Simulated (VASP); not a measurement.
Runs of VASP 6.6.1 on CuSe2. The cell holds a slab with vacuum, 9 atoms: a = 3.747 Å, b = 5.023 Å, c = 22.622 Å, α = 90.00°, β = 90.00°, γ = 90.00°. 

| task | level | cell | smearing | atoms held fixed (from 0) | gap on the mesh (eV) | largest force (eV/Å) | work function (eV) |
| --- | --- | --- | --- | --- | --- | --- | --- |
| work function | PBE | the (0 1 0) slab of CuSe2, cut from the database cell, not relaxed | gaussian 0.05 eV | - | none | 0.95 | 4.88 |
| relaxation of the atoms | PBE+D4 | atoms relaxed from: the (0 1 0) slab of CuSe2, cut from the database cell, not relaxed | gaussian 0.05 eV | [0, 6, 1, 2] | none | - | - |
| work function | PBEsol+D3 | the (0 1 0) slab of CuSe2, cut from the database cell, not relaxed | gaussian 0.05 eV | - | none | 0.87 | (a) |
| single point | PBE | the (0 1 0) slab of CuSe2, cut from the database cell, not relaxed | fermi-dirac 0.05 eV | - | none | 0.95 | - |

Alike in all rows: potentials or basis VASP PAW PBE potentials, release 64 (Se, Cu); no spin polarisation; k mesh 7 × 6 × 1; cutoff (eV) 520.

Fill in the values left out.

(a) 4.94.

Caveats: the run has no spin polarisation; the PAW data sets were made with another functional, which shifts forces and pressure a little (some runs).

A k mesh can miss the band edges, and the runs leave out spin-orbit coupling on Se.

A gap of «none» marks a metal or a gap under the smearing width.

Cost: 4 timed runs behind this took 5 to 30 min of wall time each, on one MPI rank of Intel Xeon 6975P-C (Granite Rapids). Of these: PBE single point, 5.3 min; PBE+D4 relaxation, 30 min. Launch command: `mpirun -np 1 vasp_std > vasp.out`. This isn't a like-for-like benchmark. The hosts were shared with other jobs, which can slow a run.
